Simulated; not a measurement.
## CaNi2 under changes of volume

One of the cells (15.073 Å³/atom); the others are scaled copies at fixed shape and fractional positions:

```
Ni Ca
1.0
     0.00000    3.56266    3.56266
     3.56266    0.00000    3.56266
     3.56266    3.56266    0.00000
Ni Ca
4 2
Direct
  0.12500 0.12500 0.62500
  0.12500 0.62500 0.12500
  0.62500 0.12500 0.12500
  0.12500 0.12500 0.12500
  0.75000 0.75000 0.75000
  0.50000 0.50000 0.50000
```

The cell is a database's computed one.

```yaml
Program: an electronic-structure code
Functional: SVWN5
Potentials_or_basis: built-in PAW
Cutoff: "420 eV (not typed: the program's choice for these potentials)"
k_mesh: 7 × 7 × 7
Occupations: fermi-dirac, width 0.05 eV
Spin: collinear spin, ferromagnetic start
Starting_moments: "[1.0, 1.0, 1.0, 1.0, 0.0, 0.0] μB"
```

```csv
volume (Å³/atom),energy over the lowest point (meV/atom),pressure (GPa)
14.169,0.00,-1.0
14.470,4.24,-3.3
14.772,12.54,-5.4
15.073,?,?
15.375,39.58,-8.8
15.676,57.57,-10.2
15.978,78.10,-11.5
```

Question: What does the run at 15.073 Å³/atom give?

Answer: Energy over the lowest point 24.46 meV/atom; pressure -7.2 GPa.

Worked out: A Birch-Murnaghan fit of order 3 (a polynomial in V^(-2/3)) to the other rows has its minimum at 14.04 Å³/atom, just outside them, with B0 = V·E''(V) = 119 GPa and B' = 4.5. It gives 24.44 meV/atom at 15.073 Å³/atom, against the run's 24.46, and -dE/dV = -7.2 GPa, against -7.2.

Energies are extrapolated to zero smearing.

Caveats: the PAW data sets come from PBE, with cores solved anew for the run's functional, which leaves a small shift of forces and pressure; the starting moments weren't kept.

Run times: 7 timed runs behind this (SVWN5 single point; inputs of 6 atoms) took 8.4 to 9.5 s of wall time each (median 8.8 s), on 2 threads of AMD EPYC 7R43 (Zen 3). Launch command: `dft run input.yaml --threads 2 --pin off --max-ram 5120MiB --backend cpu --events-out ev --progress --plain --runs-dir out`. The hosts were shared, so the times are rough. The program was a development build.
